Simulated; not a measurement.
**TaO2 under changes of volume**

One of the cells (12.018 Å³/atom); the others are scaled copies at fixed shape and fractional positions:

```xyz
6
Lattice="5.0071 0.0000 0.0000 0.0000 5.0071 0.0000 0.0000 0.0000 2.8761" Properties=species:S:1:pos:R:3 pbc="T T T"
Ta    2.5036    2.5036    0.0000
Ta    0.0000    0.0000    1.4381
O     3.9320    3.9320    0.0000
O     1.0752    1.0752    0.0000
O     1.4284    3.5787    1.4381
O     3.5787    1.4284    1.4381
```

The cell comes from a database or a generator and needn't be the stable form of this composition.

| Item | Value |
| --- | --- |
| Program | unnamed code |
| Functional | PBEsol |
| Potentials or basis | built-in PAW |
| Cutoff | 420 eV (not typed: the program's choice for these potentials) |
| k mesh | 6 × 6 × 9 |
| Occupations | fermi-dirac, width 0.05 eV |
| Spin | no spin polarisation |

| volume (Å³/atom) | energy over the lowest point (meV/atom) | pressure (GPa) | largest force (eV/Å) |
| --- | --- | --- | --- |
| 11.297 | 8.10 | 8.6 | 0.222 |
| 11.537 | 0.00 | 2.3 | 0.264 |
| 11.778 | 0.92 | -3.4 | 0.301 |
| 12.018 | 9.93 | -8.4 | 0.336 |
| 12.258 | 26.07 | -13.0 | 0.367 |
| 12.499 | 48.64 | -17.0 | 0.396 |
| 12.739 | ? | ? | ? |

What does the run at 12.739 Å³/atom give?

Energy over the lowest point 76.95 meV/atom; pressure -20.6 GPa; largest force 0.422 eV/Å.

Worked out: A Birch-Murnaghan fit of order 3 (a polynomial in V^(-2/3)) to the other rows has its minimum at 11.63 Å³/atom with B0 = V·E''(V) = 279 GPa and B' = 4.7 at fixed shape and positions, which overstates the stiffness. It gives 76.77 meV/atom at 12.739 Å³/atom, against the run's 76.95, and -dE/dV = -20.5 GPa, against -20.6.

Energies are extrapolated to zero smearing.

Caveats: the PAW data sets come from PBE, with cores solved anew for the run's functional, which leaves a small shift of forces and pressure.

Timing: 7 timed runs behind this (PBEsol single point; inputs of 6 atoms) needed 5.6 to 9 s of wall time each (median 7.1 s), on one thread of Intel Xeon at 2.3 GHz. Launch command: `dft run input.yaml --threads 1 --pin off --max-ram 3584MiB --backend cpu --events-out ev --progress --plain --runs-dir out`. The hosts were shared with other jobs. The program was a development build.
